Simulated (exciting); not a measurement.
Write the native input for exciting sodium that does the following.

```
Task                                     : single point
Functional                               : PBEsol
Potentials or basis                      : all-electron LAPW+lo, shipped species files, valence relativity iora*
rgkmax                                   : 9
k mesh                                   : 10 × 10 × 6
Occupations                              : fermi-dirac, width 0.05 eV
Spin                                     : no spin polarisation
gmaxvr (cutoff of density and potential) : 14 1/bohr
lmaxapw (and lmaxmat)                    : 10
lmaxvr                                   : 8
nempty                                   : 18
Valence relativity                       : iora*
epsengy                                  : 1e-05 Ha
epspot                                   : 1e-05 Ha
maxscl                                   : 60
Muffin-tin radii                         : Zr 2.3, Ti 2.0 bohr
```

The system is ZrTi.

```
Zr Ti
1.0
     3.10899    0.00000    0.00000
    -1.55450    2.69247    0.00000
     0.00000    0.00000    4.92047
Zr Ti
1 1
Direct
  0.00000 0.00000 0.00000
  0.33333 0.66667 0.50000
```

The cell comes from a database or a generator and needn't be the stable form of this composition.

The input as run:

input.xml

```xml
<input>
  <title>ZrTi</title>
  <structure speciespath="./" tshift="false">
    <crystal scale="1">
      <basevect>5.875147536295 0.000000000000 0.000000000000</basevect>
      <basevect>-2.937573768053 5.088027017463 0.000000000000</basevect>
      <basevect>0.000000000000 0.000000000000 9.298335035259</basevect>
    </crystal>
    <species speciesfile="Zr.xml" rmt="2.3">
      <atom coord="0.000000000000 0.000000000000 0.000000000000"/>
    </species>
    <species speciesfile="Ti.xml" rmt="2">
      <atom coord="0.333333333300 0.666666666700 0.500000000000"/>
    </species>
  </structure>
  <groundstate do="fromscratch" ngridk="10 10 6" rgkmax="9" gmaxvr="14" lmaxapw="10" lmaxmat="10" lmaxvr="8" xctype="GGA_PBE_SOL" stype="Fermi Dirac" swidth="0.00183747" nempty="18" ValenceRelativity="iora*" epsengy="1e-05" epspot="1e-05" maxscl="60" tforce="true" outputlevel="normal"/>
</input>
```

Potentials or basis: all-electron LAPW+lo, shipped species files, valence relativity iora*.

Run with:

```console
$ OMP_NUM_THREADS=1 exciting_smp
```

It gave:

| Property | Result |
| --- | --- |
| Band gap on the k mesh | none (metal or under the smearing width) |
| All electrons inside the program's atomic spheres | Zr 37.28; Ti 19.46 (radii Zr 2.3, Ti 2.0 bohr) |

Caveat: the log's total energy holds no entropy term; the free energy is that total less TS from the occupations.

Run time: 6.1 min on 1 thread of Arm Neoverse V1, on a shared host, peak memory 0.14 GiB.
